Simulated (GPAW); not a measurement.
Runs of GPAW 26.7.0 on WSeS. The cell holds a slab with vacuum, 6 atoms: a = 3.248 Å, b = 3.248 Å, c = 22.773 Å, α = 90.00°, β = 90.00°, γ = 120.00°. 

| task | level | potentials or basis | smearing | response ecut | maxiter | response k mesh | response bands | kernels | gap on the mesh (eV) | largest force (eV/Å) |
| --- | --- | --- | --- | --- | --- | --- | --- | --- | --- | --- |
| dielectric tensor | LDA | the program's PAW data sets (release 1.2.1) made for this functional, pw | fermi-dirac 0.001 eV | 80 eV | 150 | 17 × 17 × 2 | 74 | ["RPA", "LR0.2", "LR0.3"] | 1.23 | - |
| dielectric tensor | PBEsol | PAW data sets generated in the run's folder for this functional, pw | fermi-dirac 0.001 eV | 80 eV | 150 | 17 × 17 × 2 | 74 | ["RPA", "ALDA", "Bootstrap"] | 1.23 | - |
| single point | LDA | the program's PAW data sets (release 1.2.1) made for this functional, pw | fermi-dirac 0.05 eV | - | 120 | - | - | - | 1.23 | (a) |
| single point | PBEsol | PAW data sets generated in the run's folder for this functional, pw | fermi-dirac 0.05 eV | - | 120 | - | - | - | 1.23 | 0.12 |

Alike in all rows: no spin polarisation; cell as given; k mesh 8 × 8 × 1; cutoff (eV) 450.

**Question.** Estimate the missing entries.

**Answer.** (a) 0.44.

Caveats: spin-orbit coupling is left out, which moves the levels of the heavy elements; the long-wavelength limit can be off by several per cent where d states take part (some runs); the cutoff is short for stress and forces, so pressures can be off by a GPa or more (some runs).

A k mesh can miss the band edges, and the runs leave out spin-orbit coupling on Se, W.

Cost: 4 timed runs behind this (inputs of 6 atoms) took 41 s to 25 min of wall time each, on one thread of Arm Neoverse V2. For example: LDA single point, 41 s; PBEsol single point, 47 s. Each time covers all that its run computed. The hosts were shared, so the times are rough.
